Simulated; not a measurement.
## TiRu: course of a relaxation

Theory: DFT PBE, scalar-relativistic, plane waves, PAW. (420 eV cutoff, 12×12×6 k-mesh, Gaussian smearing of 0.10 eV, no spin polarisation)

What was changed: 3 of 6 Ti sites taken by Ru, cell and atoms relaxed.

Command:

```bash
dft run input.yaml --threads 1 --pin off --max-ram 2560MiB --backend cpu --events-out ev --progress --plain --runs-dir out
```

Input:

```yaml
crystal:
  lattice:
    - [2.2116756195, -3.8307345427, 0.0]
    - [-4.4233512389, 0.0, 0.0]
    - [0.0, 0.0, -5.5160250717]
  atoms:
    - { symbol: Ru, position: [1.0, 0.0, 0.5] }
    - { symbol: Ti, position: [1.0, 0.0, 0.0] }
    - { symbol: Ru, position: [0.3333333333, 0.6666666667, 0.25] }
    - { symbol: Ru, position: [0.3333333333, 0.6666666667, 0.75] }
    - { symbol: Ti, position: [0.6666666667, 0.3333333333, 0.25] }
    - { symbol: Ti, position: [0.6666666667, 0.3333333333, 0.75] }
basis:
  ecutwfc: 420
kpoints:
  mp_grid: { grid: [12, 12, 6] }
hamiltonian:
  xc: pbe
scf:
  occupations: { method: gaussian, width: 0.1 }
output:
  forces: true
  stress: true
  eigenvalues: true
relax:
  adjacent_minimum: "off"
  f_tol: 0.015
  max_steps: 60
  cell: { stress_tol: 0.15 }
```

F is the free energy. Steps run on the plane waves of an earlier cell, but the last one, and at times one on the way, on a freshly chosen basis, so a repeated geometry can differ a little in energy.

Steps:

```tsv
step	F − F(1) (eV)	largest force component (eV/Å)	V (Å³/atom)	P (GPa)
1	0.0000	1.349	15.578	-5.06
2	-0.3332	0.928	14.748	5.96
3	-0.5247	1.014	15.313	1.17
4	-0.5947	0.225	15.593	-2.23
5	-0.6352	0.089	15.545	-1.14
6	-0.6615	0.227	15.565	0.20
7	-0.6648	0.156	15.524	0.84
8	-0.6667	0.026	15.589	-0.16
9	-0.6669	0.001	15.585	-0.01
10	-0.6741	0.004	15.585	0.24
11	-0.6753	0.004	15.622	0.06
12	-0.6754	0.001	15.635	0.00
13	-0.6755	0.000	15.635	0.00
```

Relaxed structure:

```cif
data_structure
_symmetry_space_group_name_H-M 'P 1'
_symmetry_Int_Tables_number 1
_cell_length_a 4.1714
_cell_length_b 4.1714
_cell_length_c 6.2252
_cell_angle_alpha 90.000
_cell_angle_beta 90.000
_cell_angle_gamma 120.000
_cell_volume 93.81
loop_
_atom_site_label
_atom_site_type_symbol
_atom_site_fract_x
_atom_site_fract_y
_atom_site_fract_z
_atom_site_occupancy
Ru1 Ru 0.00000 0.00000 0.50000 1
Ti1 Ti 0.00000 0.00000 0.00000 1
Ru2 Ru 0.33333 0.66667 0.20729 1
Ru3 Ru 0.33333 0.66667 0.79271 1
Ti2 Ti 0.66667 0.33333 0.28930 1
Ti3 Ti 0.66667 0.33333 0.71070 1
```

The structure is hexagonal, space group P-6m2 (No. 187). Conventional cell: a = 4.171 Å, b = 4.171 Å, c = 6.225 Å, α = 90.00°, β = 90.00°, γ = 120.00°. Around Ru (site symmetry -6m2) lie 8 Ti at 2.74 to 3.11 Å and 6 Ru at 3.02 Å. Ti (site symmetry -6m2) is surrounded by 8 Ru at 2.73 to 3.11 Å and 6 Ti at 3.01 Å. Around Ru (site symmetry 3m) lie 6 Ti at 2.46 to 2.73 Å and 1 Ru at 2.58 Å. Ti (site symmetry 3m) has 6 Ru at 2.46 to 2.74 Å and 1 Ti at 2.62 Å as nearest neighbours.

The run converged. The run took 9.3 min on 1 thread of Arm Neoverse V2, with other jobs on the host, peak memory 0.64 GiB.